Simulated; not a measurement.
Polymorphs of Cs2Pt

Level of theory: DFT PBE, scalar-relativistic, plane waves, PAW. All cells share a 420 eV cutoff and Γ-centred k meshes spaced at most about 0.3 Å⁻¹ (about 0.25 or finer for metals, 2π included). No spin polarisation.

Energies over the elements count from the elements' standard structures at the same level, with no fitted energy shifts.

All energies are static (0 K, no zero-point motion). Only the structures computed here compete, so a lower one can exist. These runs have no spin–orbit coupling, which can matter for Pt. Kohn–Sham gaps at this level usually fall short of measured ones.

Invented guesses and database cells were relaxed alike, and ends that match in structure were merged. ΔE counts from the first row. Coordination counts all near atoms (those within 1.25 times the shortest distance at each site; a plus sign parts nearer from farther groups; a slash parts the counts of unlike sites). The ends were matched against large subsets of the Crystallography Open Database and the Materials Project, so a missing match doesn't prove that a structure is unreported.

```tsv
#	reached from	type and space group	atoms	Å³/atom	coordination	ΔE (meV/atom)	gap on mesh (eV)	in databases	checks
1	a Materials Project cell	P6_3/mmc (No. 194)	6	40.3	Cs 3+8/14, Pt 3+8	0	1.71	Materials Project	-
2	anti-rutile type (P4_2/mnm)	rutile, P4_2/mnm (No. 136)	6	55.2	Cs 3+1, Pt 6	2	1.23	no match	-
3	close-packed layers stacked ABC	cadmium iodide, P-3m1 (No. 164)	3	55.1	Cs 3, Pt 6	19	0.92	no match	phonons real on a 2×2×1 q mesh, imaginary between its points (to 13i cm⁻¹, which can come from the interpolation)
4	MoSi2 (C11b) type (I4/mmm)	I4/mmm (No. 139)	3	41.7	Cs 5+8, Pt 8+4	69	0.29	no match	-
5	cuprite type (Pn-3m)	cuprite, Pn-3m (No. 224)	6	66.5	Cs 2, Pt 4	153	0.70	no match	-
6	AlB2 type (P6/mmm)	P6/mmm (No. 191)	3	40.1	Cs 3+8, Pt 14	292	0.00	no match	-
```

The first two are tied within the noise. The first: Space group P6_3/mmc (No. 194), hexagonal, a = 5.816 Å, c = 8.247 Å. Cs on a site of symmetry -6m2 has 3 Pt at 3.36 Å, 6 Cs at 3.94 Å, 2 Pt at 4.12 Å and 6 Cs at 5.32 Å; around Cs on a site of symmetry -3m lie 6 Pt at 3.94 Å and 8 Cs at 3.94–4.12 Å; around Pt lie 3 Cs at 3.36 Å and 8 Cs at 3.94–4.12 Å. Its energy over the elements is +0.016 eV/atom. The formation energy is too near zero to say whether this cell lies below the elements. Materials Project cells can be hypothetical, and an observed structure of this formula, if there is one, may be missing.

Space group P6_3/mmc (No. 194). a = 5.816 Å, b = 5.816 Å, c = 8.247 Å, α = 90.00°, β = 90.00°, γ = 120.00°
```json
{"atom": "Cs", "site": "2d", "symmetry": "-6m2", "x": "0.6667", "y": "0.3333", "z": "0.2500"}
{"atom": "Cs", "site": "2a", "symmetry": "-3m.", "x": "0.0000", "y": "0.0000", "z": "0.0000"}
{"atom": "Pt", "site": "2c", "symmetry": "-6m2", "x": "0.6667", "y": "0.3333", "z": "0.7500"}
```

The second: Space group P4_2/mnm (No. 136), tetragonal, a = 7.823 Å, c = 5.412 Å. Cs has 3 Pt at 3.42–3.43 Å, 1 Cs at 4.19 Å and 8 Cs at 4.85 Å; Pt has 6 Cs at 3.42–3.43 Å. Counting all near atoms, the first has Cs 3+8/14, Pt 3+8 and the second has Cs 3+1, Pt 6. Shaken at random and relaxed again, row 3 came back. Cells without such a test can be saddle points.

```cif
data_structure
_symmetry_space_group_name_H-M 'P4_2/mnm'
_symmetry_Int_Tables_number 136
_cell_length_a 7.8226
_cell_length_b 7.8226
_cell_length_c 5.4116
_cell_angle_alpha 90.000
_cell_angle_beta 90.000
_cell_angle_gamma 90.000
_cell_volume 331.15
loop_
_atom_site_label
_atom_site_type_symbol
_atom_site_symmetry_multiplicity
_atom_site_Wyckoff_symbol
_atom_site_fract_x
_atom_site_fract_y
_atom_site_fract_z
_atom_site_occupancy
Cs1 Cs 4 f 0.31045 0.31045 0.00000 1
Pt1 Pt 2 a 0.00000 0.00000 0.00000 1
```
